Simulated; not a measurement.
H2O on a (110) slab of MgF₂ (P4_2/mnm (No. 136)), 6 planes, outer planes F (top) and F (bottom), 1 a cell of 41.1 Å², relaxed and still whole (its atoms last):

```
CELL_PARAMETERS angstrom
6.18516 0.00000 0.00000
0.00000 6.64380 0.00000
0.00000 0.00000 25.49809
ATOMIC_POSITIONS crystal
F 0.00000 0.00000 0.31375
F 0.50000 0.00000 0.31375
Mg 0.00000 0.50000 0.36493
Mg 0.50000 0.50000 0.36493
Mg 0.25000 0.00000 0.36493
Mg 0.75000 0.00000 0.36493
F 0.25000 0.30357 0.36493
F 0.75000 0.30357 0.36493
F 0.25000 0.69643 0.36493
F 0.75000 0.69643 0.36493
F 0.00000 0.00000 0.41611
F 0.50000 0.00000 0.41611
F 0.00068 0.50962 0.44458
F 0.49921 0.51296 0.44338
Mg 0.99932 0.00911 0.49567
Mg 0.50095 0.00161 0.49056
Mg 0.25235 0.50372 0.49927
Mg 0.74665 0.50424 0.49909
F 0.25096 0.81503 0.50282
F 0.74890 0.81364 0.50105
F 0.25970 0.19617 0.49444
F 0.74154 0.19735 0.49352
F 0.99925 0.47671 0.54663
F 0.49957 0.49845 0.54565
O 0.98124 0.09131 0.57662
H 0.99154 0.24090 0.57501
H 0.08186 0.04636 0.60325
```

Theory: DFT PBE, scalar-relativistic, plane waves, PAW. Plane waves to 420 eV, a k mesh through Γ of 3×3×1 on the computed 27-atom cell and Gaussian smearing (0.05 eV); no spin polarisation. A dipole correction removes the field between periodic images along c.

It binds with 0.92 eV a molecule against the clean slab and the free molecule (no zero-point or thermal terms); its shortest contact is H–F 1.73 Å. Take first-order desorption with no barrier to adsorption, no reaction on the face and an assumed prefactor of 10^13 s⁻¹.

**Question.** How long does a molecule stay at 400 K?

**Answer.** τ = ν⁻¹·exp(E/k_BT) with k_BT = 0.0345 eV: E/k_BT = 26.7, so τ ≈ 4×10^-2 s. At about one hit a site a second (10⁻⁶ mbar) the coverage is near τ × 1 s⁻¹, so a layer needs roughly 3×10^-5 mbar.

**Question.** Where does its peak lie in a desorption experiment heated at 2 K/s?

**Answer.** The peak obeys E/(k_B·T_p²) = (ν/β)·exp(−E/k_BT_p). Solving gives T_p ≈ 338 K (E/k_BT_p = 31.6). An error of 0.1 eV in E moves it by about 37 K, and larger molecules have larger prefactors, which lowers it.

**Question.** Is this physisorption or chemisorption?

**Answer.** The tightest contact, O–Mg 2.14 Å, is 1.03 times the sum of covalent radii, and deformation and lateral interaction add up to +0.21 eV. This is chemisorption.

The clean reference is an ideal cut relaxed in this small cell. Real faces with dangling bonds reconstruct or are passivated, and a lower clean face would weaken the binding, shorten τ and lower T_p.

The molecule may also break up before it leaves, which wasn't tried.

This functional has no dispersion correction, so weak binding is underestimated.

Cost: 7 runs of about 2.5 core-hours in all, on Arm Neoverse V1 (shared hosts).